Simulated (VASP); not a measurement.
# CoO2 under changes of volume

One of the cells (18.996 Å³/atom); the others are scaled copies at fixed shape and fractional positions:

```
CELL_PARAMETERS angstrom
2.42782 -1.39672 0.00000
2.42782 1.39672 0.00000
-1.59911 0.00000 8.40312
ATOMIC_POSITIONS crystal
Co 0.00000 0.00000 0.00000
O 0.37006 0.37006 0.11212
O 0.62994 0.62994 0.88788
```

```yaml
Program: VASP 6.6.1
Functional: PBE
Potentials_or_basis: VASP PAW PBE potentials, release 64 (Co, O)
Cutoff: 520 eV
k_mesh: 11 × 11 × 4
Occupations: fermi-dirac, width 0.05 eV
Spin: collinear spin, ferromagnetic start
Starting_moments: "[2.0, 0.0, 0.0] μB"
```

```tsv
volume (Å³/atom)	energy over the lowest point (meV/atom)	largest force (eV/Å)
17.507	57.54	1.357
17.879	33.23	0.985
18.252	16.02	0.643
18.996	0.03	0.037
19.369	0.00	0.231
19.741	?	?
```

What does the run at 19.741 Å³/atom give?

Energy over the lowest point 4.55 meV/atom; largest force 0.478 eV/Å.

Worked out: A Birch-Murnaghan fit of order 3 (a polynomial in V^(-2/3)) to the other rows has its minimum at 19.18 Å³/atom with B0 = V·E''(V) = 107 GPa and B' = 4.6 at fixed shape and positions, which overstates the stiffness. It gives 4.53 meV/atom at 19.741 Å³/atom, against the run's 4.55.

Energies are extrapolated to zero smearing.

Caveats: a cell with one magnetic atom can't hold antiferromagnetic order, which such compounds often take (some runs); forces of over 1 eV/Å show positions far from the minimum, so gaps and moduli don't describe the material at rest (some runs).

Cost: 6 timed runs behind this (PBE equation of state; inputs of 3 atoms) took 2.3 to 2.5 min of wall time each (median 2.4 min), on one MPI rank of Intel Xeon 6975P-C (Granite Rapids). Launch command: `mpirun -np 1 vasp_std > vasp.out`. The hosts were shared with other jobs.
